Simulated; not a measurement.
# NiS (Millerite) (R3m): relaxation of cell and atoms with PBEsol

Aim: the relaxation of cell and atoms of NiS (Millerite) with PBEsol.

Program: an electronic-structure code. These are calculated values, not measurements. Logs are shortened: lines on timing, memory, paths and dates and some standing lists are left out, and cuts for length are marked.

## (1) The structure

It takes space group R3m (No. 160, trigonal). The conventional cell has a = 9.619 Å, b = 9.619 Å, c = 3.150 Å, α = 90.00°, β = 90.00°, γ = 120.00°. Around Ni (site symmetry m) lie 5 S at 2.26 to 2.38 Å and 2 Ni at 2.53 Å. Around S (site symmetry m) lie 5 Ni at 2.26 to 2.38 Å.

## (2) Relaxation of cell and atoms, PBEsol, collinear spin, ferromagnetic start

Input file input.yaml:

```yaml
crystal:
  lattice:
    - [4.8095, 2.7767661197, 1.0499666667]
    - [-4.8095, 2.7767661197, 1.0499666667]
    - [0.0, -5.5535322393, 1.0499666667]
  atoms:
    - { symbol: Ni, position: [0.26362, 0.00019, 0.00019], spin: 1.0 }
    - { symbol: Ni, position: [0.00019, 0.00019, 0.26362], spin: 1.0 }
    - { symbol: Ni, position: [0.00019, 0.26362, 0.00019], spin: 1.0 }
    - { symbol: S, position: [0.3916, 0.7288, 0.7288] }
    - { symbol: S, position: [0.7288, 0.7288, 0.3916] }
    - { symbol: S, position: [0.7288, 0.3916, 0.7288] }
hamiltonian:
  xc: pbesol
  pseudopotentials: { kind: paw }
magnetization:
  spin_polarized: true
kpoints:
  mp_grid: { grid: [9, 9, 9] }
scf:
  occupations: { method: fermi_dirac, width: 0.05 }
output:
  forces: true
  stress: true
  eigenvalues: true
relax:
  f_tol: 0.01
  max_steps: 40
  cell: { stress_tol: 0.05 }
```

Potentials or basis: built-in PAW.

Command:

```sh
$ dft run input.yaml --threads 2 --pin off --max-ram 5632MiB --backend cpu --events-out ev --progress --plain --runs-dir out
```

Output:

```text
Warning: RAYON_NUM_THREADS=2 ignored (pool sized by the plan → 2); use --threads N
Engine: dft, aarch64-unknown-linux-gnu
Pseudopotentials: kind: paw
Pseudopotential: Ni, paw, valence charge 18, recommended cutoff 420 eV (normal), Ni.paw
Pseudopotential: S, paw, valence charge 6, recommended cutoff 420 eV (normal), S.paw
Functional definition: PBEsol
  exchange = pbesol_x
  correlation = pbesol_c
Crystal: 6 atoms, lattice volume = 84.133 Å³
Basis set: ecut = 420 eV, 1659 PW (Γ), exchange–correlation on 80×80×80 points (8 copies of the dense FFT grid, shifted against one another)
Bands: 45, of which v1, the nominal top of the filled ones, is band 36 counted from 1 (35 counted from 0)
Symmetry: 6 space group operations
Space group: R3m (ITA 160), of the structure as read, at distance tolerance 4.4e-5 Å
Magnetic group: BNS 160.65 (UNI 1295), of the structure as read, at distance tolerance 4.4e-5 Å
k-points: 85 of 729 (time reversal used)
Non-local potential: Ni, projectors of the file, l = 0: 3, l = 1: 2, l = 2: 3, l = 3: 1
Non-local potential: S, projectors of the file, l = 0: 2, l = 1: 2, l = 2: 2
PAW form: soft (Blöchl's): semilocal exchange-correlation on the pseudo side does not see the compensation charge
PAW frozen core: Ni, regenerated for the run's functional, and the local potential with it (the file was generated under x = pbe(κ = 0.804, μ = 0.2195149727645171), c = pbe(β = 0.06672455060314922))
PAW frozen core: S, regenerated for the run's functional, and the local potential with it (the file was generated under x = pbe(κ = 0.804, μ = 0.2195149727645171), c = pbe(β = 0.06672455060314922))
PAW one-centre angular grid: Ni, 590 points (default); XC on 64 Gauss nodes
PAW one-centre angular grid: S, 110 points (default); XC on 64 Gauss nodes
Initial density: superposition of atomic densities (chi_scale 0.1, normalization cell)
Starting moments: Σ|m| = 3 μB on 3 of 6 sites
Initial wavefunctions: pseudopotential atomic-orbital guess
Functional: x = pbesol(κ = 0.804, μ = 0.12345679012345678), c = pbesol(β = 0.046)
iter 1 solved again at ethr=1.21e-3 eV; its pass at ethr=3.10e-3 eV (dr2=8.69e-1 eV) is discarded
SCF iter   1: F=—  HF=-20067.390386 eV  |F-HF|=—  |Δ(HF+E_count)|=         —  Δρ=3.39e-2 (↑3.08e-2 ↓3.39e-2)  dr2=8.82e-1  dr2_m=3.22e-1  M=2.129 μB ∫|m|=2.245 μB  β_m=0.30  ethr=1.21e-3  ⟨swp⟩=1.7  Hψ=38664  notcnv=0
Mixer restart at iter 1: flushing history
preconditioner: auto → Kerker (q_TF=auto, 2.658 Å⁻¹)  [metal: Δε(μ)=0.004 eV  Ē_g=8.431 eV  σ=0.050 eV  W_gap=0.02  n_scr=30 (ndim 8)  ℏωp=28.0 eV  f_vac=0.000  D(μ)=5.07/eV (n_scr^D=42)]
spin=Collinear: Kerker preconditioning applied to the charge; magnetization (m = ρ↑ − ρ↓) channel mixes plain (no charge-response kernel on spin).
SCF iter   2: F=—  HF=-20068.302605 eV  |F-HF|=—  |Δ(HF+E_count)|=   9.12e-1  Δρ=4.17e-2 (↑1.80e-2 ↓4.17e-2)  dr2=1.07e0  dr2_m=4.49e-1  M=1.774 μB ∫|m|=1.900 μB  β_m=0.65  ethr=1.21e-3  ⟨swp⟩=2.0  Hψ=8988  notcnv=0
SCF iter   3: F=—  HF=-20070.891404 eV  |F-HF|=—  |Δ(HF+E_count)|=    2.59e0  Δρ=4.22e-2 (↑1.49e-2 ↓4.22e-2)  dr2=1.21e0  dr2_m=5.47e-1  M=1.256 μB ∫|m|=1.404 μB  β_m=0.30  ethr=1.21e-3  ⟨swp⟩=2.5  Hψ=11683  notcnv=0  defer=101
SCF iter   4: F=—  HF=-20071.581703 eV  |F-HF|=—  |Δ(HF+E_count)|=   6.90e-1  Δρ=2.95e-2 (↑1.69e-2 ↓2.95e-2)  dr2=4.53e-1  dr2_m=3.70e-1  M=0.953 μB ∫|m|=1.091 μB  β_m=0.18  ethr=1.21e-3  ⟨swp⟩=2.0  Hψ=9781  notcnv=0  defer=286
SCF iter   5: F=—  HF=-20071.939832 eV  |F-HF|=—  |Δ(HF+E_count)|=   3.58e-1  Δρ=2.37e-2 (↑2.37e-2 ↓1.24e-2)  dr2=2.47e-1  dr2_m=1.64e-1  M=0.705 μB ∫|m|=0.808 μB  β_m=0.35  ethr=6.30e-4  ⟨swp⟩=2.3  Hψ=11367  notcnv=0  defer=273
SCF iter   6: F=—  HF=-20072.220047 eV  |F-HF|=—  |Δ(HF+E_count)|=         —  Δρ=1.28e-2 (↑1.28e-2 ↓6.82e-3)  dr2=5.80e-2  dr2_m=5.84e-2  M=0.037 μB ∫|m|=0.071 μB  β_m=0.77  ethr=3.43e-4  ⟨swp⟩=2.6  Hψ=11841  notcnv=0  defer=261
Mixer restart at iter 6: flushing history
SCF iter   7: F=—  HF=-20072.280978 eV  |F-HF|=—  |Δ(HF+E_count)|=   6.09e-2  Δρ=1.33e-2 (↑7.16e-3 ↓1.33e-2)  dr2=2.50e-1  dr2_m=7.72e-3  M=0.014 μB ∫|m|=0.030 μB  β_m=0.71  ethr=8.05e-5  ⟨swp⟩=2.5  Hψ=14817  notcnv=0  defer=261
SCF iter   8: F=—  HF=-20072.305308 eV  |F-HF|=—  |Δ(HF+E_count)|=   2.43e-2  Δρ=5.48e-3 (↑5.48e-3 ↓2.11e-3)  dr2=2.20e-2  dr2_m=2.94e-3  M=0.012 μB ∫|m|=0.022 μB  β_m=0.66  ethr=8.05e-5  ⟨swp⟩=2.6  Hψ=15960  notcnv=0  defer=252
SCF iter   9: F=—  HF=-20072.294604 eV  |F-HF|=—  |Δ(HF+E_count)|=   1.07e-2  Δρ=2.18e-3 (↑7.36e-4 ↓2.18e-3)  dr2=1.02e-2  dr2_m=5.87e-4  M=0.005 μB ∫|m|=0.010 μB  β_m=0.74  ethr=3.06e-5  ⟨swp⟩=2.4  Hψ=14641  notcnv=0  defer=251
SCF iter  10: F=—  HF=-20072.294036 eV  |F-HF|=—  |Δ(HF+E_count)|=   5.68e-4  Δρ=8.43e-4 (↑8.43e-4 ↓4.89e-4)  dr2=1.16e-3  dr2_m=2.08e-4  M=0.003 μB ∫|m|=0.005 μB  β_m=0.87  ethr=1.42e-5  ⟨swp⟩=2.0  Hψ=9104  notcnv=0  defer=251
SCF iter  11: F=—  HF=-20072.293957 eV  |F-HF|=—  |Δ(HF+E_count)|=   7.87e-5  Δρ=4.14e-4 (↑2.75e-4 ↓4.14e-4)  dr2=4.47e-4  dr2_m=5.63e-5  M=0.001 μB ∫|m|=0.003 μB  β_m=0.82  ethr=1.61e-6  ⟨swp⟩=1.1  Hψ=7661  notcnv=0  defer=251
SCF iter  12: F=—  HF=-20072.293908 eV  |F-HF|=—  |Δ(HF+E_count)|=   4.89e-5  Δρ=1.33e-4 (↑6.08e-5 ↓1.33e-4)  dr2=5.59e-5  dr2_m=2.34e-6  M=0.000 μB ∫|m|=0.000 μB  β_m=0.91  ethr=6.21e-7  ⟨swp⟩=2.3  Hψ=10776  notcnv=0  defer=251
SCF iter  13: F=—  HF=-20072.293906 eV  |F-HF|=—  |Δ(HF+E_count)|=   1.90e-6  Δρ=1.84e-5 (↑1.10e-5 ↓1.84e-5)  dr2=1.45e-6  dr2_m=2.80e-8  M=0.000 μB ∫|m|=0.000 μB  β_m=0.96  ethr=7.77e-8  ⟨swp⟩=2.0  Hψ=10793  notcnv=0  defer=251
[... 109 lines left out ...]
SCF converged after 10 iterations
Magnetization: -0.0000 μB (36.0000 up, 36.0000 down)
Absolute magnetization: 0.0000 μB (∫|ρ↑−ρ↓|, with the PAW one-centre terms)
Spin contamination: 0.0000 ħ² per cell (⟨S²⟩ above its minimum at these occupations)
Per-site moments (μB) at R_I (Å): [(-3.2799244020074416e-11, 0.9116064405718721), (-3.279915494536036e-11, 0.9116064405718721), (-3.279930147343279e-11, 0.9116064405718721), (-1.2715266478894682e-11, 0.9116064405718721), (-1.2715283480916386e-11, 0.9116064405718721), (-1.2715265564252533e-11, 0.9116064405718721)]
Free energy (F): -20072.426126 eV
Harris-Foulkes:  -20072.426126 eV  (|F-HF|=3.64e-12)
Internal energy: -20072.401633 eV  (E = F + TS)
E sigma→0 (E₀):  -20072.413879 eV
Entropy (-TS):   -0.024493 eV (-4.082 meV/atom)
Fermi energy:    13.332360 eV
--- Per-component energies (eV) ---
  E_band       = -1040.729218
  E_kinetic    = 1176.614747
  E_local      = -13926.717875  (includes V_loc(G=0)·N_el)
  E_nonlocal   = 2001.522414
  E_hartree    = 5947.450802
  E_xc         = -544.656737
  E_vxc        = -594.130863  (∫ρ·V_xc dr)
  E_paw        = -6541.647159  (= ΣΔE_a)
  E_vpaw       = -1592.921013  (= ΣTr[D̂ρ^β])
  E_aug_tail   = 0.001548  (compensation charges beyond the density's cutoff)
  E_ewald      = -8185.747086
  E_core_change = 0.777714  (= ΣΔE_core)
  E_smearing   = -0.024493  (= −TS)
  E_closure    = 0.000000  (closes the sum)
  Σ components = -20072.426126   (vs F -20072.426126, Δ=0.00e0)
--- Forces (eV/Å), atoms counted from 1 ---
  atom   1  Ni     0.00042298     0.00024421     0.00012762
  atom   2  Ni     0.00000000    -0.00048842     0.00012762
  atom   3  Ni    -0.00042298     0.00024421     0.00012762
  atom   4  S     -0.00016630    -0.00009601    -0.00012774
  atom   5  S     -0.00000000     0.00019203    -0.00012774
  atom   6  S      0.00016630    -0.00009601    -0.00012774
  max |Σ_I F_I| component: 3.37e-7 eV/Å
--- Stress (GPa, compression-positive) ---
        0.014654      -0.000000       0.000000
       -0.000000       0.014654      -0.000000
        0.000000      -0.000000       0.014113
  P = ⅓ Tr σ = 0.0145 GPa (0.145 kbar)
--- Band table (eV; the first three rows and the last of 170) ---
  k-point 0 ↑: bands = ["-90.1185", "-90.1098", "-90.1098", "-50.7566", "-50.7566", "-50.7250", "-50.7144", "-50.7055", "-50.7055", "-50.6011", "-50.5295", "-50.5295", "-2.8042", "-0.5078", "-0.5078", "6.4395", "6.4632", "6.4632", "7.4746", "8.9491", "8.9491", "9.2386", "9.2386", "9.4474", "9.7148", "10.5863", "10.9439", "10.9612", "10.9612", "11.3761", "11.3761", "11.6649", "11.6649", "12.3147", "13.1372", "14.1303", "14.1303", "14.3531", "14.3531", "17.6176", "19.7773", "19.7773", "20.8189", "21.8092", "21.8092"]
  k-point 1 ↑: bands = ["-90.1185", "-90.1097", "-90.1097", "-50.7565", "-50.7564", "-50.7248", "-50.7156", "-50.7067", "-50.7067", "-50.6010", "-50.5295", "-50.5294", "-2.6418", "-0.4526", "-0.4391", "6.3105", "6.5371", "6.8444", "7.6405", "8.6558", "8.6730", "9.0783", "9.1798", "9.2527", "9.7395", "10.5863", "10.9479", "11.0522", "11.0967", "11.3287", "11.3302", "11.6615", "11.6991", "12.3968", "12.7464", "13.4130", "13.4454", "14.5218", "14.5609", "18.3856", "20.0638", "20.4148", "20.5744", "21.3950", "21.4655"]
  k-point 2 ↑: bands = ["-90.1183", "-90.1096", "-90.1096", "-50.7562", "-50.7561", "-50.7245", "-50.7186", "-50.7095", "-50.7095", "-50.6007", "-50.5293", "-50.5293", "-2.1801", "-0.3065", "-0.2523", "6.3587", "6.7670", "7.3411", "7.8785", "7.9181", "8.1263", "8.1498", "9.0031", "9.2585", "9.8785", "10.6640", "10.9880", "11.0824", "11.1306", "11.3477", "11.4017", "11.6763", "11.7892", "12.2214", "12.5446", "12.7539", "12.7643", "14.4644", "14.5815", "18.3746", "19.2166", "19.4310", "20.1371", "21.7702", "22.2070"]
  k-point 84 ↓: bands = ["-90.1180", "-90.1093", "-90.1093", "-50.7557", "-50.7557", "-50.7242", "-50.7236", "-50.7148", "-50.7148", "-50.6002", "-50.5291", "-50.5291", "-0.4352", "-0.2610", "-0.2194", "5.6950", "6.1850", "6.2379", "7.3098", "7.9179", "8.0412", "8.8294", "8.8986", "9.0707", "10.3844", "10.6798", "10.8588", "10.8892", "11.2641", "11.2668", "11.6286", "11.7078", "11.7206", "11.8357", "12.4589", "12.5841", "13.7006", "13.8776", "14.7753", "16.9609", "18.2972", "18.3549", "19.9507", "19.9707", "20.5416"]
--- Relaxed structure (6 steps of the walk, 5 accepted, 1 SCFs on fresh bases) ---
  F+E_penalty+E_count = -20072.42612562 eV   max|allowed force component| = 4.884e-4 eV/Å   (the final SCF, on the basis selected at the relaxed cell)
  cell:  # Å, volume = 79.0794 Å³
    - [4.705028998334938, 2.7164497587500405, 1.0312117865540686]
    - [-4.705028998334938, 2.7164497587500405, 1.0312117865540686]
    - [-1.8745592274548743e-20, -5.432899517450974, 1.0312117866834278]
  atoms:
    - { symbol: Ni, position: [0.2677730042195927, 0.003158510654808558, 0.003158510654808544] }
    - { symbol: Ni, position: [0.0031585106548085717, 0.0031585106548085717, 0.26777300421959277] }
    - { symbol: Ni, position: [0.003158510654808558, 0.2677730042195927, 0.003158510654808544] }
    - { symbol: S, position: [0.3883167185499785, 0.7253966279604059, 0.7253966279604059] }
    - { symbol: S, position: [0.7253966279604058, 0.7253966279604058, 0.38831671854997835] }
    - { symbol: S, position: [0.7253966279604059, 0.3883167185499785, 0.7253966279604059] }
```

Run time: 5.9 min. Hardware: 2 threads of Arm Neoverse V1, shared host; peak memory 0.77 GiB.

What came out:

```
Free energy                            : -20072.4261 eV
Relaxed volume                         : 13.18 Å³/atom
Relaxed cell                           : a = 5.530 Å, b = 5.530 Å, c = 5.530 Å, α = 116.61°, β = 116.61°, γ = 116.61°
Space group after relaxing (to 0.05 Å) : R3m (No. 160)
Energy gained by relaxing              : 22.0 meV/atom
Ionic steps                            : 6
Pressure after relaxing                : 0.0 GPa
Band gap on the k mesh                 : none (metal or under the smearing width)
Net moment                             : 0.00 μB per cell
Absolute moment                        : 0.00 μB per cell
```

Step by step:
| step | energy change (eV) | largest force (eV/Å) | volume (Å³) |
| --- | --- | --- | --- |
| 1 | 0.0000 | 0.1763 | 84.13 |
| 2 | -0.1029 | 0.0954 | 81.38 |
| 3 | -0.1327 | 0.0282 | 78.78 |
| 4 | -0.1332 | 0.0095 | 78.94 |
| 5 | -0.1333 | 0.0005 | 79.08 |
| 6 | -0.1322 | 0.0005 | 79.08 |

Final structure:
```xyz
6
Lattice="4.7050 2.7164 1.0312 -4.7050 2.7164 1.0312 0.0000 -5.4329 1.0312" Properties=species:S:1:pos:R:3 pbc="T T T"
Ni    1.2450    0.7188    0.2826
Ni    0.0000   -1.4376    0.2826
Ni   -1.2450    0.7188    0.2826
S    -1.5860   -0.9157    1.8965
S     0.0000    1.8313    1.8965
S     1.5860   -0.9157    1.8965
```

Caveat: the plane-wave basis is chosen anew once the cell has moved, so the energies of steps on either side of that aren't comparable; the PAW data sets come from PBE, with cores solved anew for the run's functional, which leaves a small shift of forces and pressure; the starting moments weren't kept.
